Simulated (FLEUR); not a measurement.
**TiSe: single point with PBEsol+U**

TiSe:

```xyz
4
Lattice="3.5590 0.0000 0.0000 -1.7795 3.0822 0.0000 0.0000 0.0000 6.2200" Properties=species:S:1:pos:R:3 pbc="T T T"
Se    1.7795    1.0274    4.6650
Se    0.0000    2.0548    1.5550
Ti    0.0000    0.0000    3.1100
Ti    0.0000    0.0000    0.0000
```

```
Program                  : FLEUR MaX-R8.1 (later development tree)
Task                     : single point
Functional               : PBEsol
Potentials or basis      : all-electron
Basis                    : FLAPW
Kmax                     : 4.39 1/bohr
k mesh                   : 7 × 7 × 4
Occupations              : fermi-dirac, width 0.05 eV
Spin                     : no spin polarisation
Hubbard terms            : Ti d U = 5 eV
Gmax                     : 13.6 1/bohr
Muffin-tin radii         : Se 2.23, Ti 2.23 bohr
lmax                     : Se 9, Ti 9
lnonsphr                 : Se 9, Ti 9
Local orbitals a species : Se 4, Ti 4
Max iterations           : 100
Mixing factor            : 0.05
Mixer                    : Anderson
Mixer history            : 50
Density convergence      : 0.0002 me/bohr^3
```

The band gap on the k mesh is none (metal or under the smearing width) and the valence electrons inside the program's atomic spheres are Se 14.19; Ti 9.97 (radii Se 2.23, Ti 2.23 bohr).

Levels at points of the mesh, in eV from the Fermi level:
| k point | band 25 | band 26 | band 27 | band 28 | band 29 | band 30 | band 31 | band 32 |
| --- | --- | --- | --- | --- | --- | --- | --- | --- |
| (0.00, 0.00, 0.00) | -1.97 | -1.97 | -1.92 | -0.48 | -0.48 | -0.22 | -0.22 | 1.30 |
| (0.00, 0.00, 0.50) | -3.50 | -3.50 | 0.07 | 0.07 | 0.08 | 0.08 | 0.08 | 0.08 |

Eigenvalues of the final occupation matrices:
| site | spin | trace | eigenvalues |
| --- | --- | --- | --- |
| atom type 2 | 1 | 1.77 | 0.26 0.26 0.39 0.43 0.43 |

Core levels (eV from the Fermi level):
```csv
atom,levels
1 Se,"1s1/2 -12487.0, 2s1/2 -1601.1, 2p1/2 -1436.2, 2p3/2 -1394.5, 3s1/2 -208.9, 3p1/2 -152.6, 3p3/2 -146.7"
2 Se,"1s1/2 -12487.0, 2s1/2 -1601.1, 2p1/2 -1436.2, 2p3/2 -1394.5, 3s1/2 -208.9, 3p1/2 -152.6, 3p3/2 -146.7"
3 Ti,"1s1/2 -4858.4, 2s1/2 -532.6, 2p1/2 -444.1, 2p3/2 -438.3"
4 Ti,"1s1/2 -4858.4, 2s1/2 -532.6, 2p1/2 -444.1, 2p3/2 -438.3"
```

Run time: 2.1 min on 1 thread of Arm Neoverse V1 (shared host), peak memory 0.08 GiB.

Caveat: U without spin polarisation on a metal has little footing.
